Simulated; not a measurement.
# LiHF2 under changes of volume

One of the cells (8.138 Å³/atom); the others are scaled copies at fixed shape and fractional positions:

```
CELL_PARAMETERS angstrom
1.46698 0.84696 4.36669
-1.46698 0.84696 4.36669
0.00000 -1.69393 4.36669
ATOMIC_POSITIONS crystal
F 0.58670 0.58670 0.58670
F 0.41330 0.41330 0.41330
Li 0.00000 0.00000 0.00000
H 0.50000 0.50000 0.50000
```

The cell comes from a database or a generator and needn't be the stable form of this composition.

```yaml
Program: an electronic-structure code
Functional: PBE
Potentials_or_basis: all-electron LAPW, scalar-relativistic
Cutoff: 651 eV (chosen from the basis error)
Basis_error_allowed: 0.001 eV/atom
k_mesh: 11 × 11 × 11
Occupations: fermi-dirac, width 0.05 eV
Spin: no spin polarisation
```

```tsv
volume (Å³/atom)	energy over the lowest point (meV/atom)	pressure (GPa)	gap on the mesh (eV)	largest force (eV/Å)
7.650	?	?	?	?
7.813	20.08	8.5	8.70	0.358
7.976	12.48	6.5	8.57	0.204
8.138	6.84	4.6	8.45	0.059
8.301	2.99	3.0	8.34	0.078
8.464	0.76	1.4	8.23	0.206
8.627	0.00	0.1	8.12	0.328
```

Q: What does the run at 7.650 Å³/atom give?

A: Energy over the lowest point 29.85 meV/atom; pressure 10.7 GPa; gap on the mesh 8.82 eV; largest force 0.522 eV/Å.

Worked out: A Birch-Murnaghan fit of order 3 (a polynomial in V^(-2/3)) to the other rows has its minimum at 8.63 Å³/atom, just outside them, with B0 = V·E''(V) = 70 GPa and B' = 4.0 at fixed shape and positions, which overstates the stiffness. It gives 29.87 meV/atom at 7.650 Å³/atom, against the run's 29.85, and -dE/dV = 10.8 GPa, against 10.7. A straight line through the other rows of the gap, of slope -5.81 eV per unit of ln V, extrapolates to 8.82 eV, against the run's 8.82.

Energies are extrapolated to zero smearing.

Caveats: an odd mesh through Γ misses points on the zone boundary, where band edges often lie.

Run times: 7 timed runs behind this (PBE single point; inputs of 4 atoms) needed 24 to 26 s of wall time each (median 25 s), on 2 threads of AMD EPYC 7R43 (Zen 3). Launch command: `dft run input.yaml --threads 2 --pin off --max-ram 6144MiB --backend cpu --events-out ev --progress --plain --runs-dir out`. The hosts were shared with other jobs. The program was a development build.
